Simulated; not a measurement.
## CrClO: computed properties

Method: DFT PBE+U+D3(BJ), scalar-relativistic, plane waves, PAW.

Settings: cutoff 420 eV, Γ-centred mesh 8×8×4 on the computed 6-atom cell, Gaussian smearing of 0.02 eV; U_eff Cr 3.70 eV on the d shells (Löwdin-orthogonalised atomic orbitals); collinear spin from starting moments 2.77 2.77 0 0 0 0 μB.

The structure is relaxed at this level of theory with its symmetry kept. Whether it is the stable form of this composition wasn't checked.

It takes space group Pmmn (No. 59, orthorhombic). The conventional cell has a = 3.220 Å, b = 3.895 Å, c = 7.809 Å, α = 90.00°, β = 90.00°, γ = 90.00°. Cr (site symmetry mm2) has 4 O at 2.00 to 2.05 Å as nearest neighbours. Cl (site symmetry mm2) has 2 Cr at 2.34 Å as nearest neighbours. Around O (site symmetry mm2) lie 4 Cr at 2.00 to 2.05 Å.

```json
{
  "Volume per atom": "16.32 Å³",
  "Kohn–Sham band gap": "1.64 eV, indirect from Z to (0.318, 0.000, -0.500)",
  "Löwdin character of the top 1 eV of the valence band": "Cl 3p 42 %, Cr 3d 31 %, O 2p 24 %",
  "Löwdin character of the lowest 1 eV of the conduction band": "Cr 3d 65 %, O 2p 14 %, Cl 3p 14 %",
  "Electron masses at the edge by Cartesian direction of the standard setting (m_e; degenerate bands sorted by energy; no spin-orbit coupling)": "x: 1.4; y: 0.99; z: 3.8",
  "Hole masses at the edge by Cartesian direction of the standard setting (m_e; degenerate bands sorted by energy; no spin-orbit coupling)": "x: 2.5; y: 0.58; z: 2.0",
  "Bader charges (e)": "Cr (2 in the cell) 1.75, Cl (2 in the cell) -0.56, O (2 in the cell) -1.19",
  "Total moment": "6.00 μB per cell",
  "Site moments (μB; atoms counted from 1 over the whole cell)": "Cr (atom 1) 2.52, Cr (atom 2) 2.52, O (atom 5) -0.07, O (atom 6) -0.07"
}
```

The state reached may not be the lowest one.

Only this magnetic start was tried.

Cost: 11 runs of about 38 core-minutes in all, on Arm Neoverse V2 (shared hosts).